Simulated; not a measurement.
## YSi₂Pd₂: enthalpy under pressure, worked through

Method: DFT PBEsol, scalar-relativistic, plane waves, PAW. (420 eV cutoff, 12×12×12 k-mesh, Gaussian smearing of 0.10 eV, no spin polarisation)

The relaxed crystal:

```xyz
5
Lattice="-2.0491 2.0491 4.9505 2.0491 -2.0491 4.9505 2.0491 2.0491 -4.9505" Properties=species:S:1:pos:R:3 pbc="T T T"
Y     0.0000    0.0000    0.0000
Si    0.0000    0.0000    3.7920
Si    0.0000    0.0000    6.1090
Pd    0.0000    2.0491    2.4752
Pd    2.0491    0.0000    2.4752
```

Cell and atoms were relaxed at each target pressure within the start's symmetry (I4/mmm), at zero temperature; other phases can be more stable under pressure. H = E + PV with P the target; E is the free energy at the smearing used, whose derivative the pressure is, per atom and counted from zero pressure. The mesh named is that at zero pressure; some other pressures ran on another.

| P (GPa) | V (Å³/atom) | E − E0 (meV) | H − H0 (meV) |
| --- | --- | --- | --- |
| 0 | 16.628 | 0.0 | 0.0 |
| 2 | 16.404 | 1.4 | 206.2 |
| 5 | 16.094 | 8.1 | 510.4 |
| 10 | 15.639 | 29.2 | 1005.3 |
| 20 | 14.899 | 97.5 | 1957.4 |
| 40 | 13.808 | 297.4 | 3744.8 |

Task: Thermodynamics gives dH/dP = V along a relaxed path. Integrate V over P by the trapezoid rule and compare with the computed enthalpies.

Result: With 1 eV/Å³ = 160.22 GPa, each step adds the mean volume times ΔP / 160.22:
| P (GPa) | ∫V dP (meV) | H − H0 (meV) | difference (meV) |
| --- | --- | --- | --- |
| 2 | 206.2 | 206.2 | 0.0 |
| 5 | 510.4 | 510.4 | 0.1 |
| 10 | 1005.6 | 1005.3 | 0.3 |
| 20 | 1958.6 | 1957.4 | 1.2 |
| 40 | 3750.4 | 3744.8 | 5.6 |

V(P) curves upward, so the trapezoid rule runs high; integrating a smooth curve through the same points (P as a polynomial of degree 4 in ln V) puts that excess at about 5.1 meV at 40 GPa, against the 5.6 meV found.

Task: At 40 GPa, how much of the enthalpy change is stored energy and how much is the PV term?

Result: E rises by 297 meV/atom and PV is 40 × 13.808 / 160.22 = 3447 meV/atom, so PV makes 92 % of ΔH. So between rival structures at high pressure a small difference in volume can outweigh the difference in energy: 1 % of this volume is worth 34.5 meV/atom at this pressure.

Task: What bulk modulus do the lowest pressures give?

Result: From the pressures that the runs reached, -2.00 GPa (16.874 Å³) and 2.01 GPa (16.404 Å³), B = −ΔP/Δln V = 4.01 / 0.0282 = 142 GPa, a mean over that range.

Run times: 7 of the runs behind this (inputs of 5 atoms) needed 2 to 3.9 min of wall time each (median 3.7 min), on one thread of Arm Neoverse N1 or Arm Neoverse V2. Among them: PBEsol cell relaxation, 2 min. Launch command: `dft run input.yaml --threads 1 --pin off --max-ram 2560MiB --backend cpu --events-out ev --progress --plain --runs-dir out`. The hosts were shared, so the times are rough. The program was a development build.
